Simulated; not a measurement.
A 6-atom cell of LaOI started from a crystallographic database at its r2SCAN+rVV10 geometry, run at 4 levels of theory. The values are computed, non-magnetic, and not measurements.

The PBE+SOC input:
```yaml
crystal:
  lattice:
    - [4.1524517337, 0.0, 0.0]
    - [0.0, 4.1524517337, 0.0]
    - [0.0, 0.0, 9.1283499593]
  atoms:
    - { symbol: La, position: [0.0, 0.5, 0.1298147756] }
    - { symbol: La, position: [0.5, 0.0, 0.8701852244] }
    - { symbol: I, position: [0.0, 0.5, 0.6658835945] }
    - { symbol: I, position: [0.5, 0.0, 0.3341164055] }
    - { symbol: O, position: [0.0, 0.0, 0.0] }
    - { symbol: O, position: [0.5, 0.5, 0.0] }
kpoints:
  mp_grid: { grid: [6, 6, 4] }
  band_path:
    path:
      - [0.0, 0.0, 0.0]
      - [0.0, 0.5, 0.0]
      - [0.5, 0.5, 0.0]
      - [0.0, 0.0, 0.5]
      - [0.0, 0.5, 0.5]
      - [0.5, 0.5, 0.5]
    npoints: 1
hamiltonian:
  xc: pbe
scf:
  occupations: { method: fixed }
  n_extra_bands: 10
magnetization:
  noncollinear: true
  spin_orbit: true
output:
  forces: true
  stress: true
  eigenvalues: true
  write_density: true
  write_potential: true
  elf: true
  volumetric_format: npy
```

Main results, then, where recorded, the levels near the gap in eV from the Fermi energy (columns number the bands from 0), one row a point of the path (Γ, X, M, Z, R, A):
```
Crystal: 6 atoms, lattice volume = 157.399 Å³
Symmetry: 16 space group operations + 16 with time reversal
Magnetic group: BNS 129.412 (UNI 1072)
```
```
Basis set: ecut = 420 eV, 3055 PW (Γ)
k-points: 30 of 144
SCF 1 converged in 11 iterations: F = -28689.346946 eV  dr2 = 1.33e-8
Free energy (F): -28689.346946 eV
Fermi energy:    8.061483 eV
--- Forces (eV/Å), atoms counted from 1 ---
  atom   1  La      0.00000      0.00000      0.03451
  atom   2  La      0.00000      0.00000    -0.03451
  atom   3  I       0.00000      0.00000    -0.03466
  atom   4  I       0.00000      0.00000      0.03466
  atom   5  O       0.00000      0.00000      0.00000
  atom   6  O       0.00000      0.00000      0.00000
--- Stress (GPa, compression-positive) ---
        1.424609       0.000000       0.000000
        0.000000       1.424609       0.000000
        0.000000       0.000000       1.691164
  P = ⅓ Tr σ = 1.5135 GPa (15.135 kbar)
```
```tsv
band_62	band_63	band_64	band_65	band_66	band_67	band_68	band_69	band_70	band_71	band_72	band_73
-0.592	-0.592	-0.078	-0.078	0.000	0.000	2.911	2.911	3.374	3.374	3.501	3.501
-1.258	-1.258	-0.562	-0.562	-0.562	-0.562	3.439	3.439	3.439	3.439	3.560	3.560
-1.712	-1.712	-1.140	-1.140	-1.140	-1.140	3.556	3.556	3.556	3.556	3.651	3.651
-0.602	-0.602	-0.403	-0.403	-0.179	-0.179	2.965	2.965	3.335	3.335	3.569	3.569
-1.169	-1.169	-0.518	-0.518	-0.518	-0.518	3.476	3.476	3.476	3.476	3.529	3.529
-1.709	-1.709	-1.067	-1.067	-1.067	-1.067	3.618	3.618	3.618	3.618	3.767	3.767
```

The PBE+SOC gap is direct at Γ: 2.91 eV.

**Question.** Another run on the same cell gave
```
Basis set: ecut = 500 eV, 3993 PW (Γ)
k-points: 30 of 144
SCF 1 converged in 8 iterations: F = -28735.792151 eV  dr2 = 2.38e-9
Free energy (F): -28735.792151 eV
Fermi energy:    7.465568 eV
--- Forces (eV/Å), atoms counted from 1 ---
  atom   1  La      0.00000      0.00000      0.00651
  atom   2  La      0.00000      0.00000    -0.00651
  atom   3  I       0.00000      0.00000    -0.00905
  atom   4  I       0.00000      0.00000      0.00905
  atom   5  O       0.00000      0.00000      0.00000
  atom   6  O       0.00000      0.00000      0.00000
--- Stress (GPa, compression-positive) ---
        1.032398       0.000000       0.000000
        0.000000       1.032398       0.000000
        0.000000       0.000000       1.061041
  P = ⅓ Tr σ = 1.0419 GPa (10.419 kbar)
```
```tsv
band_31	band_32	band_33	band_34	band_35	band_36
-0.073	0.000	0.000	3.750	4.272	4.307
-0.864	-0.370	-0.370	4.319	4.319	4.463
-1.427	-0.886	-0.886	4.396	4.396	4.549
-0.379	-0.201	-0.201	3.810	4.222	4.432
-0.728	-0.362	-0.362	4.387	4.387	4.414
-1.428	-0.819	-0.819	4.593	4.593	4.665
```
Which level of theory and mesh gave it?

**Answer.** It is r2SCAN, on 6×6×4; the blocks that differ from the first input, but for the band path:
```yaml
hamiltonian:
  xc: r2scan
scf:
  occupations: { method: fixed }
  n_extra_bands: 5
```
(magnetization left out)
The r2SCAN gap is direct at Γ: 3.75 eV. At this geometry r2SCAN finds +1.04 GPa, compression counted positive: its own equilibrium volume is larger.

r2SCANh. Against the first input these blocks differ (the band path and keys that only write files left aside):
```yaml
kpoints:
  mp_grid: { grid: [4, 4, 2] }
hamiltonian:
  xc: r2scanh
scf:
  occupations: { method: fixed }
  n_extra_bands: 5
```
(magnetization left out)

```
Basis set: ecut = 500 eV, 3993 PW (Γ)
k-points: 12 of 32
SCF 1 stopped early in 5 iterations: F = -28735.784020 eV  dr2 = 1.32e-4
Exchange kernel: α = 0.1000, full range, Wigner–Seitz truncation, v(0) = 10060.5028 eV·Å³, q-mesh 4×4×2
SCF 2 stopped early in 8 iterations: F = -28735.568729 eV  dr2 = 1.07e-7
hybrid outer 1: dexx = +2.562e-3 eV, tail = 3.17e-6 eV
SCF 3 converged in 5 iterations: F = -28735.568610 eV  dr2 = 2.85e-10
hybrid outer 2: dexx = +7.007e-8 eV, tail = 7.76e-10 eV, Δε = 7.20e-4 eV, ΔF = 8.20e-4 eV/Å
Free energy (F): -28735.568610 eV
Fermi energy:    7.104952 eV
--- Forces (eV/Å), atoms counted from 1 ---
  atom   1  La      0.00000      0.00000    -0.06177
  atom   2  La      0.00000      0.00000      0.06177
  atom   3  I       0.00000      0.00000      0.00241
  atom   4  I       0.00000      0.00000    -0.00241
  atom   5  O       0.00000      0.00000      0.00000
  atom   6  O       0.00000      0.00000      0.00000
--- Stress (GPa, compression-positive) ---
        0.769105       0.000000       0.000000
        0.000000       0.769105       0.000000
        0.000000       0.000000       0.801114
  P = ⅓ Tr σ = 0.7798 GPa (7.798 kbar)
```
```tsv
band_31	band_32	band_33	band_34	band_35	band_36
-0.076	0.000	0.000	4.547	4.949	5.317
-0.891	-0.363	-0.363	5.267	5.267	5.478
-1.578	-0.915	-0.915	5.067	5.067	5.647
-0.398	-0.196	-0.196	4.630	5.201	5.230
-0.750	-0.355	-0.355	5.372	5.372	5.465
-1.580	-0.849	-0.849	5.609	5.609	5.772
```

The r2SCANh gap is direct at Γ: 4.55 eV. The mean pressure at these positions is +0.8 GPa, compression counted positive. (The program warns that its thresholds are loose for a hybrid's stress.)

HSE06. Against the first input these blocks differ (the band path and keys that only write files left aside):
```yaml
kpoints:
  mp_grid: { grid: [4, 4, 2] }
hamiltonian:
  xc: hse06
scf:
  occupations: { method: fixed }
  n_extra_bands: 5
```
(magnetization left out)

```
Basis set: ecut = 420 eV, 3055 PW (Γ)
k-points: 12 of 32
SCF 1 stopped early in 3 iterations: F = -28672.630203 eV  dr2 = 1.03e-3
Exchange kernel: α = 0.2500, screened, ω = 0.2079 Å⁻¹, Wigner–Seitz truncation, v(0) = 1039.5412 eV·Å³, q-mesh 4×4×2
SCF 2 stopped early in 9 iterations: F = -28691.138635 eV  dr2 = 4.67e-7
hybrid outer 1: dexx = +3.680e-2 eV, tail = 1.14e-4 eV
SCF 3 converged in 5 iterations: F = -28691.136509 eV  dr2 = 7.92e-10
hybrid outer 2: dexx = +3.136e-6 eV, tail = 2.94e-8 eV, Δε = 5.72e-3 eV, ΔF = 5.66e-3 eV/Å
SCF 4 converged in 2 iterations: F = -28691.136509 eV  dr2 = 1.86e-10
hybrid outer 3: dexx = +4.081e-10 eV, tail = 4.04e-10 eV, Δε = 7.31e-5 eV, ΔF = 1.97e-4 eV/Å
Free energy (F): -28691.136509 eV
Fermi energy:    7.078717 eV
--- Forces (eV/Å), atoms counted from 1 ---
  atom   1  La      0.00000      0.00000    -0.19609
  atom   2  La      0.00000      0.00000      0.19609
  atom   3  I       0.00000      0.00000      0.02135
  atom   4  I       0.00000      0.00000    -0.02135
  atom   5  O       0.00000      0.00000      0.00000
  atom   6  O       0.00000      0.00000      0.00000
--- Stress (GPa, compression-positive) ---
        0.235922       0.000000       0.000000
        0.000000       0.235922       0.000000
        0.000000       0.000000       0.670591
  P = ⅓ Tr σ = 0.3808 GPa (3.808 kbar)
```
```tsv
band_31	band_32	band_33	band_34	band_35	band_36
-0.085	0.000	0.000	4.591	4.876	5.606
-0.916	-0.350	-0.350	5.462	5.462	5.615
-1.728	-0.937	-0.937	5.032	5.032	5.900
-0.410	-0.189	-0.189	4.696	5.206	5.506
-0.767	-0.342	-0.342	5.530	5.530	5.790
-1.738	-0.875	-0.875	5.553	5.553	6.113
```

The HSE06 gap is direct at Γ: 4.59 eV. The mean pressure at these positions is +0.4 GPa, compression counted positive. (The program warns that its thresholds are loose for a hybrid's stress.)

The hybrids run on coarser meshes, which limits their stresses and small splittings of levels.

Totals of different functionals, or with and without spin-orbit coupling, can't be compared.

Only the levels marked +SOC include spin-orbit coupling.

The meshes of the hybrids are coarse, so their gaps aren't converged to the digits shown.

Run times: 7 timed runs behind this (inputs of 6 atoms) needed 13 s to 2.3 min of wall time each (median 62 s), on 2 threads of AMD EPYC 7R13 (Zen 3), plus one NVIDIA H100 GPU for 3 of the runs. For example: PBE band structure, 13 s on 2 threads; r2SCAN single point, 16 s on 2 threads; r2SCANh single point, 1.7 min on one NVIDIA H100 GPU, with 2 threads; r2SCAN+rVV10 relaxation, 1.8 min on 2 threads; HSE06 single point, 2.3 min on one NVIDIA H100 GPU, with 2 threads. Each time covers all that its run computed. The hosts were shared, so the times are rough. The program was a development build.
